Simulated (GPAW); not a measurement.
Ge:

```xyz
2
Lattice="-2.5745 2.5745 1.3974 2.5745 -2.5745 1.3974 2.5745 2.5745 -1.3974" Properties=species:S:1:pos:R:3 pbc="T T T"
Ge    0.0000    0.0000    1.3974
Ge    2.5745    0.0000    0.6987
```

This isn't the form of Ge at room conditions, which is diamond.

| Property | Result |
| --- | --- |
| Program | GPAW 26.7.0 |
| Task | relaxation of cell and atoms |
| Functional | RPBE |
| Potentials or basis | the program's PAW data sets (release 1.2.1) made for this functional |
| Cutoff | 600 eV |
| Basis | pw |
| k mesh | 11 × 11 × 11 |
| Occupations | fermi-dirac, width 0.05 eV |
| Spin | no spin polarisation |

At the start: pressure 4.8 GPa; volume 18.52 Å³/atom.

Problem. How do energy, volume and symmetry change on relaxing?

Solution. Over 3 steps the energy falls by 17.7 meV/atom and the volume is 19.68 Å³/atom (+6.2 %); space group I4_1/amd (No. 141, to 0.05 Å).

Step by step:
```
step  energy change (eV)  largest force (eV/Å)  pressure (GPa)  volume (Å³)
   1              0.0000                0.0000            4.81        37.05
   2             -0.0120                0.0000            3.81        37.49
   3             -0.0353                0.0000            0.24        39.35
```

Final structure:
```
Ge
1.0
    -2.62777    2.62777    1.42471
     2.62777   -2.62777    1.42471
     2.62777    2.62777   -1.42471
Ge
2
Cartesian
  0.0000 0.0000 1.4247
  2.6278 0.0000 0.7124
```

Caveat: the real-space grid changes only in steps as the cell moves.

Run time: the RPBE cell relaxation behind this (2 atoms in its input) took 1.7 min (wall time) on one thread of Arm Neoverse V1. The host was shared with other jobs.
